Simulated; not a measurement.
**Zone-centre phonons of Ga2Pt: input and output**

Level of theory: DFT PBEsol, scalar-relativistic, plane waves, PAW.

Launched with:
```bash
dft run input.yaml --threads 1 --pin off --max-ram 3072MiB --backend cpu --events-out ev --progress --plain --runs-dir out
```

Input (bare energies are in eV):
```yaml
crystal:
  lattice:
    - [0.0, 2.9615572876, 2.9615572876]
    - [2.9615572876, 0.0, 2.9615572876]
    - [2.9615572876, 2.9615572876, 0.0]
  atoms:
    - { symbol: Ga, position: [0.25, 0.25, 0.25] }
    - { symbol: Ga, position: [0.75, 0.75, 0.75] }
    - { symbol: Pt, position: [0.0, 0.0, 0.0] }
basis:
  ecutwfc: 420
kpoints:
  mp_grid: { grid: [12, 12, 12] }
hamiltonian:
  xc: pbesol
scf:
  occupations: { method: fermi_dirac, width: 0.15 }
output:
  eigenvalues: true
phonons:
  method: dfpt
  eigenvectors: true
```

Results section of the output:
```
--- Phonons (Γ-DFPT): 2 representative perturbations + reference, on 163 of 1728 k-points (Σ response iterations 6) ---
  k mesh reduced under 8 symmetry operations, with k and −k counted as one. Each operation leaves every solved displacement unchanged or reverses it
  ASR residual: 2.585e-4 → 0.000e0 eV/Å²; symmetrization residual: 1.755e-6 eV/Å²
  ASR residual per site (eV/Å²): 4.80e-6 4.80e-6 2.58e-4
  Γ frequencies (cm⁻¹): 0.00 0.00 0.00 165.62 165.62 165.62 169.96 169.96 169.96
  non-analytic LO–TO correction: not included (Born effective charges unavailable; polar crystals: no LO–TO splitting at Γ)
```

Time: 59 s on 1 thread of Arm Neoverse V2 (shared host), peak memory 0.93 GiB.

In a metal, frequencies and elastic constants depend on the k mesh and the smearing, soft modes and shear constants most. Spin–orbit coupling is left out, which can shift energies with elements as heavy as these.